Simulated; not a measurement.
## Y2Ge2O7: field gradients at two levels of theory

Cell: a Materials Project structure (computed, not necessarily an observed phase), taken as it stands.

```
Y Ge O
1.0
     0.00000    4.96008    4.96008
     4.96008    0.00000    4.96008
     4.96008    4.96008    0.00000
Y Ge O
4 4 14
Cartesian
  3.7201 1.2400 3.7201
  3.7201 3.7201 1.2400
  1.2400 3.7201 3.7201
  1.2400 1.2400 1.2400
  6.2001 6.2001 6.2001
  6.2001 3.7201 3.7201
  3.7201 3.7201 6.2001
  3.7201 6.2001 3.7201
  6.9598 4.9601 4.9601
  9.4398 7.4401 7.4401
  4.9601 4.9601 6.9598
  4.9601 4.9601 2.9604
  0.0000 0.0000 0.0000
  4.9601 2.9604 4.9601
  4.9601 6.9598 4.9601
  7.4401 9.4398 7.4401
  7.4401 7.4401 5.4404
  7.4401 7.4401 9.4398
  2.4800 2.4800 2.4800
  7.4401 5.4404 7.4401
  2.9604 4.9601 4.9601
  5.4404 7.4401 7.4401
```

Sites (sets of like atoms) are named by element and the number of their first atom in this list.

First run. All values are calculated (DFT, PBE, plane waves and PAW, scalar-relativistic, 420 eV cutoff, Γ-centred 4×4×4 k-points, Fermi–Dirac smearing 0.02 eV), not measured.

```tsv
site	atom	V_zz (10²¹ V/m²)	η
Y	1	-12.79	0.00
Ge	5	1.49	0.00
O9	9	7.12	0.88
```

Second run. The same atoms and settings, except that spin–orbit coupling is included (fully relativistic PAW files).

**Question.** Given the first result, estimate the second.

**Answer.** 

| site | atom | V_zz | η | change of V_zz |
| --- | --- | --- | --- | --- |
| Y | 1 | -12.80 | 0.00 | -0.01 |
| Ge | 5 | 1.49 | 0.00 | 0.00 |
| O9 | 9 | 7.12 | 0.88 | 0.00 |

No V_zz moves by more than 0.01. Sites without a gradient aren't listed.

At this cell the PBE pressure is 6 GPa, so with PBE the cell would grow if it were relaxed. The entry's cell may itself be off. The largest force is 0.3 eV/Å, so the atoms aren't at the calculated equilibrium and relaxing them would move these values.

Timing: of two timed runs behind this (inputs of 22 atoms), the shorter took 43 s of wall time and the longer 7 min, on one thread of Arm Neoverse N1. Launch command: `dft run input.yaml --threads 1 --pin off --max-ram 2560MiB --backend cpu --events-out ev --progress --plain --runs-dir out`. The hosts were shared with other jobs. The program was a development build.
